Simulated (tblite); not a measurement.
**GFN2-xTB (tblite) on TiS2: a test of settings**

Which settings matter? One reference run, then one change at a time; some changes are unwise on purpose.

Method: GFN2-xTB (tblite), atoms fixed, no spin polarisation, in tblite 0.8.0.

### 1 The starting structure

It takes space group P-3m1 (No. 164, trigonal). The conventional cell has a = 3.411 Å, b = 3.411 Å, c = 5.741 Å, α = 90.00°, β = 90.00°, γ = 120.00°. Ti (site symmetry -3m) is surrounded by 6 S at 2.42 Å. S (site symmetry 3m) is surrounded by 3 Ti at 2.42 Å.

Coordinates:

```cif
data_structure
_symmetry_space_group_name_H-M 'P-3m1'
_symmetry_Int_Tables_number 164
_cell_length_a 3.4109
_cell_length_b 3.4109
_cell_length_c 5.7407
_cell_angle_alpha 90.000
_cell_angle_beta 90.000
_cell_angle_gamma 120.000
_cell_volume 57.84
loop_
_atom_site_label
_atom_site_type_symbol
_atom_site_symmetry_multiplicity
_atom_site_Wyckoff_symbol
_atom_site_fract_x
_atom_site_fract_y
_atom_site_fract_z
_atom_site_occupancy
Ti1 Ti 1 a 0.00000 0.00000 0.00000 1
S1 S 2 d 0.33333 0.66667 0.24483 1
```

### 2 The reference run

run.py reads:

```python
import json
from ase import Atoms
from ase.build import make_supercell
from ase.units import Bohr, GPa, Hartree
from tblite.interface import Calculator

atoms = Atoms(['Ti', 'S', 'S'],
              cell=[[3.41091187, 0.0, 0.0], [-1.70545594, 2.95393633, 0.0], [0.0, 0.0, 5.74071015]],
              scaled_positions=[[0.0, 0.0, 0.0], [0.333333333, 0.666666667, 0.244833958], [0.666666667, 0.333333333, 0.755166042]],
              pbc=True)
cluster = make_supercell(atoms, [[3, 0, 0], [0, 3, 0], [0, 0, 2]])
calc = Calculator('GFN2-xTB', cluster.numbers, cluster.positions / Bohr, lattice=cluster.cell[:] / Bohr, periodic=cluster.pbc)
calc.set('temperature', 0.02 / Hartree)
calc.set('max-iter', 150)
res = calc.singlepoint()
levels = res.get('orbital-energies') * Hartree
nv = round(res.get('orbital-occupations').sum() / 2)
cells = len(cluster) // len(atoms)
out = {'energy_per_cell': res.get('energy') * Hartree / cells, 'homo': levels[nv - 1], 'lumo': levels[nv],
       'stress': (-res.get('virial') * Hartree / cluster.get_volume() / GPa).tolist(), 'charges': res.get('charges')[:len(atoms)].tolist(), 'electrons': 2 * nv / cells}
json.dump(out, open('results.json', 'w'))
for key, value in out.items():
    print(key, value)
```

Launch:

```bash
> python run.py
```

Log:

```text
------------------------------------------------------------
  cycle        total energy    energy error   density error
------------------------------------------------------------
      1     -141.6868588546  -1.4226079E+02   6.3434129E-01
      2     -142.3626792066  -6.7582035E-01   5.3266478E-01
      3     -145.0485982278  -2.6859190E+00   3.4477308E-01
      4     -146.9315340888  -1.8829359E+00   1.2130170E-01
      5     -147.1893755624  -2.5784147E-01   2.2206954E-02
      6     -147.1961424635  -6.7669011E-03   9.7644340E-03
      7     -147.1911075749   5.0348886E-03   1.0072682E-02
      8     -147.1981081128  -7.0005379E-03   4.5686076E-03
      9     -147.1984499102  -3.4179741E-04   2.4116360E-03
     10     -147.1985786693  -1.2875907E-04   4.9397327E-04
     11     -147.1985843087  -5.6394745E-06   8.8595419E-05
     12     -147.1985844656  -1.5681556E-07   2.2966310E-05
     13     -147.1985844013   6.4245626E-08   5.7649124E-05
     14     -147.1985844447  -4.3360814E-08   3.8350788E-05
     15     -147.1985844765  -3.1841836E-08   6.3798402E-06
------------------------------------------------------------

 total:                                   5.081 sec
energy_per_cell -222.52652802392714
homo -9.679743591445671
lumo -9.308799236007657
stress [[6.706463694626688, -9.187070395716007e-06, -1.2475883136232253e-05], [-9.187070396148102e-06, 6.706453156291034, -2.3504025462907696e-05], [-1.2475883136069458e-05, -2.3504025462831422e-05, -1.9342797253105461]]
charges [0.6835845384842776, -0.3418317162670181, -0.3418458801925834]
electrons 16.0
```

Wall time 5.7 s (1 thread of Arm Neoverse V2, shared host); peak memory 0.12 GiB.

Gap 0.37 eV; pressure 3.8 GPa. The 54 atoms of the cluster fold only a few k-points onto the zone centre, so gap and energy may not be converged in the cluster's size.

### 3 Change: temperature = 0.1

run.py: that of step 2 with these lines changed.

```diff
@@ -12,3 +12,3 @@
 calc = Calculator('GFN2-xTB', cluster.numbers, cluster.positions / Bohr, lattice=cluster.cell[:] / Bohr, periodic=cluster.pbc)
-calc.set('temperature', 0.02 / Hartree)
+calc.set('temperature', 0.1 / Hartree)
 calc.set('max-iter', 150)
```

Launch:

```bash
> python run.py
```

Log:

```text
------------------------------------------------------------
  cycle        total energy    energy error   density error
------------------------------------------------------------
      1     -141.6868770812  -1.4226081E+02   6.3434098E-01
      2     -142.2558452629  -5.6896818E-01   5.5455245E-01
      3     -144.9453808790  -2.6895356E+00   3.4455109E-01
      4     -146.8801474903  -1.9347666E+00   1.2967035E-01
      5     -147.1584907884  -2.7834330E-01   4.6480259E-02
      6     -147.1994677487  -4.0976960E-02   1.2690867E-02
      7     -147.1903494450   9.1183037E-03   1.4183922E-02
      8     -147.2100213248  -1.9671880E-02   6.1557892E-03
      9     -147.2120164507  -1.9951258E-03   3.6328746E-03
     10     -147.2123069320  -2.9048131E-04   1.1952302E-03
     11     -147.2123725523  -6.5620316E-05   5.8810467E-04
     12     -147.2123794541  -6.9018272E-06   2.9113060E-04
     13     -147.2123820373  -2.5831988E-06   2.8688841E-05
     14     -147.2123820508  -1.3484566E-08   2.6287061E-05
     15     -147.2123820365   1.4362428E-08   3.2181218E-05
     16     -147.2123820596  -2.3167303E-08   1.6676484E-05
------------------------------------------------------------

 total:                                   5.161 sec
energy_per_cell -222.54738643284352
homo -9.665523489845366
lumo -9.235994935222756
stress [[6.4675424325525865, -1.107987918498042e-05, -1.181493760982196e-05], [-1.1079879185169318e-05, 6.467529707453162, -2.2349572622745674e-05], [-1.181493760973355e-05, -2.2349572622693676e-05, -1.735964420674879]]
charges [0.6688129108188192, -0.3344606164474013, -0.33447063707400027]
electrons 16.0
```

It took 5.8 s on 1 thread of Arm Neoverse V2, shared host; peak memory 0.12 GiB.

Against the reference run the gap moves by +0.06 eV and the energy by -7.0 meV/atom. At a high electronic temperature the free energy holds a large −TS term.

### 4 Change: mixer-damping = 0.1

run.py: that of step 3 with these lines changed.

```diff
@@ -12,4 +12,5 @@
 calc = Calculator('GFN2-xTB', cluster.numbers, cluster.positions / Bohr, lattice=cluster.cell[:] / Bohr, periodic=cluster.pbc)
-calc.set('temperature', 0.1 / Hartree)
+calc.set('temperature', 0.02 / Hartree)
 calc.set('max-iter', 150)
+calc.set('mixer-damping', 0.1)
 res = calc.singlepoint()
```

Launch:

```bash
> python run.py
```

Log:

```text
------------------------------------------------------------
  cycle        total energy    energy error   density error
------------------------------------------------------------
      1     -141.6868588546  -1.4226079E+02   6.3434129E-01
      2     -143.8246668739  -2.1378080E+00   5.1210791E-01
      3     -147.3242289667  -3.4995621E+00   1.1013620E+00
      4     -161.5624425210  -1.4238214E+01   1.3579678E+00
      5     -148.6570639592   1.2905379E+01   1.1353652E+00
      6     -147.1503753798   1.5066886E+00   1.0966936E+00
      7     -147.0032883298   1.4708705E-01   1.0926094E+00
      8     -147.5144107065  -5.1112238E-01   1.1056180E+00
      9     -146.5358830368   9.7852767E-01   5.6648683E-01
     10     -146.5220961693   1.3786867E-02   5.2843154E-01
     11     -146.5772283127  -5.5132143E-02   3.1699280E-01
     12     -146.5975572659  -2.0328953E-02   1.9742180E-01
     13     -146.6473178807  -4.9760615E-02   1.6485180E-01
     14     -146.7810601758  -1.3374230E-01   1.3151634E-01
     15     -146.9076323853  -1.2657221E-01   1.0820257E-01
     16     -146.9708642751  -6.3231890E-02   9.6527149E-02
     17     -147.0290773645  -5.8213089E-02   8.3651651E-02
     18     -147.0621072946  -3.3029930E-02   7.4899302E-02
     19     -147.1460791700  -8.3971875E-02   4.6512640E-02
     20     -147.1714048995  -2.5325729E-02   3.3514399E-02
     21     -147.1847681068  -1.3363207E-02   2.3902568E-02
     22     -147.1921514717  -7.3833649E-03   1.6379391E-02
     23     -147.1945502472  -2.3987755E-03   1.3002353E-02
     24     -147.1965388281  -1.9885808E-03   9.2823249E-03
     25     -147.1980460485  -1.5072204E-03   4.7929339E-03
     26     -147.1985188183  -4.7276977E-04   1.7099557E-03
     27     -147.1985830591  -6.4240809E-05   3.0675326E-04
     28     -147.1985816966   1.3625473E-06   3.2940495E-04
     29     -147.1985793736   2.3230051E-06   4.4756653E-04
     30     -147.1985808492  -1.4756160E-06   3.8040329E-04
     31     -147.1985830957  -2.2465497E-06   2.3423528E-04
     32     -147.1985840124  -9.1663762E-07   1.3230484E-04
     33     -147.1985843326  -3.2020054E-07   6.8617252E-05
     34     -147.1985843283   4.3021373E-09   7.0197961E-05
     35     -147.1985843334  -5.1296354E-09   6.8244035E-05
     36     -147.1985843568  -2.3369552E-08   6.2434941E-05
     37     -147.1985843368   1.9998453E-08   7.0455692E-05
     38     -147.1985843659  -2.9113693E-08   6.4734096E-05
     39     -147.1985844587  -9.2845738E-08   2.5472364E-05
     40     -147.1985844635  -4.7830326E-09   2.2960797E-05
     41     -147.1985844738  -1.0278939E-08   1.2355231E-05
------------------------------------------------------------

 total:                                   6.900 sec
energy_per_cell -222.526528019811
homo -9.679758956388373
lumo -9.308872033431753
stress [[6.7059539516010815, -9.188743775006334e-06, -1.2479271580598529e-05], [-9.188743775196345e-06, 6.705943411365128, -2.3496121936390364e-05], [-1.2479271580702673e-05, -2.3496121936129112e-05, -1.9338575039494375]]
charges [0.6835320578043711, -0.34180011547149197, -0.3418063147752737]
electrons 16.0
```

Run time: 7.5 s. Hardware: 1 thread of Arm Neoverse V2, shared host; peak memory 0.12 GiB.

Against the reference run the gap moves by 0.00 eV and the energy by 0.0 meV/atom.

### 5 Change: accuracy = 0.01

run.py: that of step 4 with these lines changed.

```diff
@@ -14,3 +14,3 @@
 calc.set('max-iter', 150)
-calc.set('mixer-damping', 0.1)
+calc.set('accuracy', 0.01)
 res = calc.singlepoint()
```

Launch:

```bash
> python run.py
```

Log:

```text
------------------------------------------------------------
  cycle        total energy    energy error   density error
------------------------------------------------------------
      1     -141.6868588546  -1.4226079E+02   6.3434129E-01
      2     -142.3626792066  -6.7582035E-01   5.3266478E-01
      3     -145.0485982278  -2.6859190E+00   3.4477308E-01
      4     -146.9315340888  -1.8829359E+00   1.2130170E-01
      5     -147.1893755624  -2.5784147E-01   2.2206954E-02
      6     -147.1961424635  -6.7669011E-03   9.7644340E-03
      7     -147.1911075749   5.0348886E-03   1.0072682E-02
      8     -147.1981081128  -7.0005379E-03   4.5686076E-03
      9     -147.1984499102  -3.4179741E-04   2.4116360E-03
     10     -147.1985786693  -1.2875907E-04   4.9397327E-04
     11     -147.1985843087  -5.6394745E-06   8.8595419E-05
     12     -147.1985844656  -1.5681556E-07   2.2966310E-05
     13     -147.1985844013   6.4245626E-08   5.7649124E-05
     14     -147.1985844447  -4.3360814E-08   3.8350788E-05
     15     -147.1985844765  -3.1841836E-08   6.3798402E-06
     16     -147.1985844771  -6.4019900E-10   2.8581343E-06
     17     -147.1985844773  -1.6544277E-10   1.3755614E-06
     18     -147.1985844773  -2.9217517E-11   8.9254643E-07
     19     -147.1985844773  -2.9842795E-12   1.0583479E-06
     20     -147.1985844773   6.2783556E-11   2.3662466E-06
     21     -147.1985844774  -7.8500761E-11   1.4744038E-06
     22     -147.1985844774  -3.9875658E-11   3.6340098E-07
     23     -147.1985844774  -2.3590019E-12   1.9359811E-07
------------------------------------------------------------

 total:                                   5.660 sec
energy_per_cell -222.52652802528107
homo -9.67974773399337
lumo -9.30882167984921
stress [[6.706310108340288, -9.188421322083249e-06, -1.2473860419985268e-05], [-9.188421322102914e-06, 6.706299568757662, -2.35032972234306e-05], [-1.2473860420021307e-05, -2.3503297223404734e-05, -1.934145373677693]]
charges [0.6835701752586324, -0.34182196472624354, -0.3418311725130836]
electrons 16.0
```

Wall time 6.3 s (1 thread of Arm Neoverse V2, shared host); peak memory 0.12 GiB.

Against the reference run the gap moves by 0.00 eV and the energy by 0.0 meV/atom.

### 6 Change: charge = -2.0

run.py: that of step 5 with these lines changed.

```diff
@@ -11,6 +11,5 @@
 cluster = make_supercell(atoms, [[3, 0, 0], [0, 3, 0], [0, 0, 2]])
-calc = Calculator('GFN2-xTB', cluster.numbers, cluster.positions / Bohr, lattice=cluster.cell[:] / Bohr, periodic=cluster.pbc)
+calc = Calculator('GFN2-xTB', cluster.numbers, cluster.positions / Bohr, lattice=cluster.cell[:] / Bohr, charge=-2.0, periodic=cluster.pbc)
 calc.set('temperature', 0.02 / Hartree)
 calc.set('max-iter', 150)
-calc.set('accuracy', 0.01)
 res = calc.singlepoint()
```

Launch:

```bash
> python run.py
```

Log:

```text
------------------------------------------------------------
  cycle        total energy    energy error   density error
------------------------------------------------------------
      1     -142.5926684942  -1.4316660E+02   6.3747231E-01
      2     -144.1219839997  -1.5293155E+00   4.1372582E-01
      3     -146.0336877488  -1.9117037E+00   3.1407478E-01
      4     -147.5833173511  -1.5496296E+00   1.0142536E-01
      5     -147.5886893608  -5.3720098E-03   8.3810117E-02
      6     -146.5013924567   1.0872969E+00   9.8098700E-02
      7     -147.7995877740  -1.2981953E+00   2.2746069E-02
      8     -147.7702989344   2.9288840E-02   2.2508070E-02
      9     -147.7832627450  -1.2963811E-02   2.0416012E-02
     10     -147.8119321109  -2.8669366E-02   1.2241707E-02
     11     -147.7923078119   1.9624299E-02   1.7431825E-02
     12     -147.8222212027  -2.9913391E-02   6.6837717E-03
     13     -147.8218735929   3.4760975E-04   6.7287169E-03
     14     -147.8230287127  -1.1551197E-03   5.7015586E-03
     15     -147.8247267251  -1.6980124E-03   3.9869951E-03
     16     -147.8257044194  -9.7769429E-04   2.2389708E-03
     17     -147.8258704705  -1.6605107E-04   1.4412497E-03
     18     -147.8258881110  -1.7640519E-05   1.1880424E-03
     19     -147.8259025156  -1.4404598E-05   8.4656679E-04
     20     -147.8259038281  -1.3124915E-06   5.9769136E-04
     21     -147.8259100488  -6.2207360E-06   5.2930667E-04
     22     -147.8259167036  -6.6547808E-06   4.2553440E-04
     23     -147.8259168904  -1.8677602E-07   3.5404558E-04
     24     -147.8259192625  -2.3720801E-06   2.7189126E-04
     25     -147.8259206917  -1.4292335E-06   2.0500348E-04
     26     -147.8259217818  -1.0900530E-06   8.9648811E-05
     27     -147.8259219216  -1.3981446E-07   4.7159270E-05
     28     -147.8259218150   1.0653255E-07   3.2159227E-05
     29     -147.8259219203  -1.0525659E-07   1.9627009E-05
------------------------------------------------------------

 total:                                   6.070 sec
energy_per_cell -223.47490143227517
homo -7.654427108260009
lumo -7.654427088591852
stress [[8.065246104896625, -4.0161958178495244e-05, -1.3413215680419273e-05], [-4.016195817870509e-05, 8.065199819511768, -2.6066321544068963e-05], [-1.3413215680408966e-05, -2.606632154404462e-05, -0.654446493685778]]
charges [0.6663117382697773, -0.3886928446864683, -0.38870857017563876]
electrons 16.11111111111111
```

Run time: 6.7 s. Hardware: 1 thread of Arm Neoverse V2, shared host; peak memory 0.12 GiB.

A charged periodic cell is another system, so nothing is compared.

### 7 Change: cluster = 1x1x1

run.py: that of step 6 with these lines changed.

```diff
@@ -10,4 +10,4 @@
               pbc=True)
-cluster = make_supercell(atoms, [[3, 0, 0], [0, 3, 0], [0, 0, 2]])
-calc = Calculator('GFN2-xTB', cluster.numbers, cluster.positions / Bohr, lattice=cluster.cell[:] / Bohr, charge=-2.0, periodic=cluster.pbc)
+cluster = make_supercell(atoms, [[1, 0, 0], [0, 1, 0], [0, 0, 1]])
+calc = Calculator('GFN2-xTB', cluster.numbers, cluster.positions / Bohr, lattice=cluster.cell[:] / Bohr, periodic=cluster.pbc)
 calc.set('temperature', 0.02 / Hartree)
```

Launch:

```bash
> python run.py
```

Log:

```text
------------------------------------------------------------
  cycle        total energy    energy error   density error
------------------------------------------------------------
      1     -7.689614854675  -7.7215001E+00   2.1829717E+00
      2     -7.850314783382  -1.6069993E-01   1.3540028E+00
      3     -7.692454841208   1.5785994E-01   1.0923253E+00
      4     -7.882783272901  -1.9032843E-01   7.2155172E-02
      5     -7.883199376074  -4.1610317E-04   9.9905270E-02
      6     -7.883298056723  -9.8680649E-05   1.4177362E-02
      7     -7.883043594231   2.5446249E-04   1.2114549E-02
      8     -7.883312557132  -2.6896290E-04   3.7550241E-03
      9     -7.883325787639  -1.3230506E-05   8.9045931E-04
     10     -7.883326034625  -2.4698644E-07   8.5168831E-04
     11     -7.883327021284  -9.8665839E-07   7.1934712E-05
     12     -7.883327021470  -1.8593926E-10   6.8799816E-05
     13     -7.883327021360   1.0995826E-10   2.6290353E-05
     14     -7.883327020756   6.0327299E-10   2.3267574E-05
     15     -7.883327020265   4.9090509E-10   2.4950249E-05
     16     -7.883327021125  -8.5943164E-10   6.7741840E-06
------------------------------------------------------------

 total:                                   0.346 sec
energy_per_cell -214.5162547281531
homo -10.515017182439783
lumo -9.984180068333455
stress [[23.42759253855629, -3.812273598850132e-05, -6.211468662397446e-05], [-3.812273598925357e-05, 23.427549330543286, -0.00010318671143445307], [-6.211468662426314e-05, -0.00010318671143561979, 39.94253632388386]]
charges [0.8847007927580689, -0.44236700911303967, -0.44233378364502485]
electrons 16.0
```

It took 0.97 s on 1 thread of Arm Neoverse V2, shared host; peak memory 0.092 GiB.

Against the reference run the gap moves by +0.16 eV and the energy by +2670.1 meV/atom. One cell at the zone centre alone can't describe the crystal.

### 8 Change: cluster = 4x4x3

run.py: that of step 7 with these lines changed.

```diff
@@ -10,3 +10,3 @@
               pbc=True)
-cluster = make_supercell(atoms, [[1, 0, 0], [0, 1, 0], [0, 0, 1]])
+cluster = make_supercell(atoms, [[4, 0, 0], [0, 4, 0], [0, 0, 3]])
 calc = Calculator('GFN2-xTB', cluster.numbers, cluster.positions / Bohr, lattice=cluster.cell[:] / Bohr, periodic=cluster.pbc)
```

Launch:

```bash
> python run.py
```

Log:

```text
------------------------------------------------------------
  cycle        total energy    energy error   density error
------------------------------------------------------------
      1     -378.0989682213  -3.7962946E+02   6.7038576E-01
      2     -379.6681236305  -1.5691554E+00   5.2843212E-01
      3     -386.4722619179  -6.8041383E+00   3.4155409E-01
      4     -391.6414349857  -5.1691731E+00   1.4254638E-01
      5     -392.6819392491  -1.0405043E+00   3.1765452E-02
      6     -392.7248116448  -4.2872396E-02   1.7843165E-02
      7     -392.7396029708  -1.4791326E-02   1.2668625E-02
      8     -392.7542454499  -1.4642479E-02   2.0300820E-03
      9     -392.7542235043   2.1945688E-05   1.3362206E-03
     10     -392.7545803597  -3.5685542E-04   3.9334786E-04
     11     -392.7545897188  -9.3590902E-06   2.2674663E-04
     12     -392.7545929667  -3.2478955E-06   6.9534601E-05
     13     -392.7545931935  -2.2687988E-07   3.4869535E-05
     14     -392.7545932056  -1.2013516E-08   2.3958058E-05
     15     -392.7545932803  -7.4733407E-08   8.1291527E-06
------------------------------------------------------------

 total:                                  31.013 sec
energy_per_cell -222.65410105402444
homo -9.673680284036426
lumo -9.29840210759851
stress [[7.614691998580203, -2.8184294416440597e-06, -4.463465921888708e-06], [-2.818429441601789e-06, 7.614688632256871, -8.262676687611632e-06], [-4.463465921887157e-06, -8.262676687341533e-06, -3.0322922993792094]]
charges [0.6749783970681587, -0.3375176914691857, -0.337514074751274]
electrons 16.0
```

Run time: 32 s. Hardware: 1 thread of Arm Neoverse V2, shared host; peak memory 0.32 GiB.

Against the reference run the gap moves by 0.00 eV and the energy by -42.5 meV/atom. Another cluster folds other k-points onto the zone centre, and changes which images the real-space sums reach.

### 9 Results

| change | ends | gap (eV) | energy (meV/atom) | pressure (GPa) | time |
| --- | --- | --- | --- | --- | --- |
| none | converged | 0.37 | 0 | 3.8 | 5.7 s |
| temperature = 0.1 | converged | +0.06 | -7.0 | -0.1 | 5.8 s |
| mixer-damping = 0.1 | converged | 0.00 | 0.0 | 0.0 | 7.5 s |
| accuracy = 0.01 | converged | 0.00 | 0.0 | 0.0 | 6.3 s |
| charge = -2.0 | converged | – | – | – | 6.7 s |
| cluster = 1x1x1 | converged | +0.16 | +2670.1 | +25.1 | 0.97 s |
| cluster = 4x4x3 | converged | 0.00 | -42.5 | +0.2 | 32 s |

The first row holds values, the others changes from it. Keys are the program's: temperature in eV (tblite) or K (CP2K), cutoffs in Ry, CUTOFP in Å. Among the numerical settings, cluster = 1x1x1 moves the energy most (+2670.1 meV/atom). The changed runs test settings; they are no properties of the crystal.
